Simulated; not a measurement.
# YAu under pressure

The calculation used an electronic-structure code, DFT PBEsol, scalar-relativistic, plane waves, PAW. Run with 420 eV cutoff, 12×12×12 k-mesh, Gaussian smearing of 0.10 eV, no spin polarisation.

The relaxed crystal:

```yaml
crystal:
  lattice:
    - [3.54970, 0.00000, 0.00000]
    - [0.00000, 3.54970, 0.00000]
    - [0.00000, 0.00000, 3.54970]
  atoms:
    - { symbol: Y, position: [0.50000, 0.50000, 0.50000] }
    - { symbol: Au, position: [0.00000, 0.00000, 0.00000] }
```

Cell and atoms are relaxed at each pressure within the symmetry of the start, at zero temperature, so transitions that lower the symmetry aren't seen. The k-mesh given is that at zero pressure and may differ at others. a, b and c are the lengths of the cell vectors above.

Spin–orbit coupling is left out, which can shift energies with elements as heavy as these.

Pressures computed: -3, 3, 8, 15, 30, 60 GPa.

(1) At which pressure does the cell have a = 3.516, b = 3.516 and c = 3.516 Å?

## Answers

(1) About 3 GPa, where V/V0 = 0.972.

Run times: 7 of the runs behind this (inputs of 2 atoms) took 3.6 to 15 s of wall time each (median 7.8 s), on one thread of Arm Neoverse V2 or Intel Xeon 6975P-C (Granite Rapids). Of these: PBEsol cell relaxation, 12 s. The hosts were shared with other jobs. The program was a development build.
